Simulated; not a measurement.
BiO under changes of volume

One of the cells (21.630 Å³/atom); the others are scaled copies at fixed shape and fractional positions:

```
Bi O
1.0
     1.99990    1.15464    3.12233
    -1.99990    1.15464    3.12233
     0.00000   -2.30928    3.12233
Bi O
1 1
Direct
  0.00727 0.00727 0.00727
  0.26773 0.26773 0.26773
```

The cell comes from a database or a generator and needn't be the stable form of this composition.

- Program: an electronic-structure code
- Functional: PBE
- Potentials or basis: all-electron LAPW, scalar-relativistic
- Cutoff: 318 eV (chosen from the basis error)
- Basis error allowed: 0.0005 eV/atom
- k mesh: 8 × 8 × 8
- Occupations: fermi-dirac, width 0.05 eV
- Spin: no spin polarisation

```tsv
volume (Å³/atom)	energy over the lowest point (meV/atom)	pressure (GPa)	largest force (eV/Å)
20.332	25.28	6.1	0.016
20.765	?	?	?
21.197	3.41	2.1	0.004
21.630	0.00	0.4	0.014
22.063	0.92	-1.1	0.022
22.495	5.73	-2.4	0.029
22.928	14.02	-3.7	0.037
```

Q: What does the run at 20.765 Å³/atom give?

A: Energy over the lowest point 11.65 meV/atom; pressure 4.0 GPa; largest force 0.005 eV/Å.

Worked out: A Birch-Murnaghan fit of order 3 (a polynomial in V^(-2/3)) to the other rows has its minimum at 21.75 Å³/atom with B0 = V·E''(V) = 78 GPa and B' = 4.5 at fixed shape and positions, which overstates the stiffness. It gives 11.64 meV/atom at 20.765 Å³/atom, against the run's 11.65, and -dE/dV = 4.0 GPa, against 4.0.

Energies are extrapolated to zero smearing.

Caveats: an odd number of electrons without spin polarisation forces a metal; a magnetic or distorted state may lie lower.

The runs don't all hold the same shells in valence.

Time and hardware: 7 timed runs behind this (PBE single point; inputs of 2 atoms) took 84 to 95 s of wall time each (median 90 s), on one thread of Arm Neoverse N1. Launch command: `dft run input.yaml --threads 1 --pin off --max-ram 3072MiB --backend cpu --events-out ev --progress --plain --runs-dir out`. The hosts were shared, and the program was a development build.
